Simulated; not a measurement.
## Gradients around a point defect in KF with a K vacancy

Defect: a K vacancy, cell charge -1, 53 atoms; a supercell of KF (rock salt type, Fm-3m) built from a computed structure from the Materials Project (it need not be an observed phase), with all atoms left at the host's positions.

Space group Fm-3m (No. 225); a = 15.9265 Å.

| site | Wyckoff | site symmetry | x | y | z |
| --- | --- | --- | --- | --- | --- |
| K1 | 48h | m.m2 | 0.1667 | 0.1667 | 0.0000 |
| K4 | 32f | .3m | 0.3333 | 0.1667 | 0.1667 |
| K14 | 24e | 4m.m | 0.5000 | 0.5000 | 0.3333 |
| F27 | 32f | .3m | 0.1667 | 0.1667 | 0.1667 |
| F29 | 24e | 4m.m | 0.5000 | 0.5000 | 0.1667 |
| F31 | 48i | m.m2 | 0.5000 | 0.3333 | 0.3333 |
| F40 | 4b | m-3m | 0.5000 | 0.5000 | 0.5000 |

One atom of each set is listed; the run and its k-mesh use a cell of 53 atoms with edges of 11.26, 11.26, 11.26 Å.

The vacancy sits at fractional position (0.0000, 0.0000, 0.0000).

Computed with an electronic-structure code: DFT, PBE, plane waves and PAW, scalar-relativistic, 420 eV cutoff, Γ-centred 2×2×2 k-points, Fermi–Dirac smearing 0.01 eV, cell charge -1.

C_Q = eQV_zz/h, which is 24.18 MHz for Q = 1 b and V_zz = 10²¹ V/m²; η = (V_xx − V_yy)/V_zz.

Moments used: Q(39K) = 60.30 mb. A dash for C_Q marks nuclei without such a moment.

(1) What gradients do the nuclei at and around the defect feel?

Answers

(1) The run is not spin-polarised.

```tsv
site	atoms alike	distance (Å)	V_zz (10²¹ V/m²)	η	C_Q (MHz)
F29	6	2.65	-0.82	0.00	–
K1	12	3.75	-0.60	0.55	-0.880
F27	8	4.60	-0.25	0.00	–
K14	6	5.31	-0.39	0.00	-0.574
F31	12	5.94	-0.23	0.70	–
K4	8	6.50	0.066	0.00	0.097
F40	1	7.96	0.00	–	–
```

In the pure host every site is cubic and has no gradient, so all of these come from the defect and its images.

The defect repeats with the cell of 53 atoms, so it feels its images. F31, K4 and F40 lie about as near to a second image as to the first, so V_zz and η there (zeros too) aren't those beside a lone defect. A uniform background compensates the cell's charge. The neighbours have not yet relaxed around the defect (largest force 0.65 eV/Å), and relaxing can change the values around it severalfold.

Hardware: 1 thread of Arm Neoverse V2 (aarch64; 32 cores open to the job, memory cap 3.0 GiB, no GPU), a shared host with a load of 0.6 a core. Wall time 96 s, CPU time 96 s, peak memory 1.8 GiB.
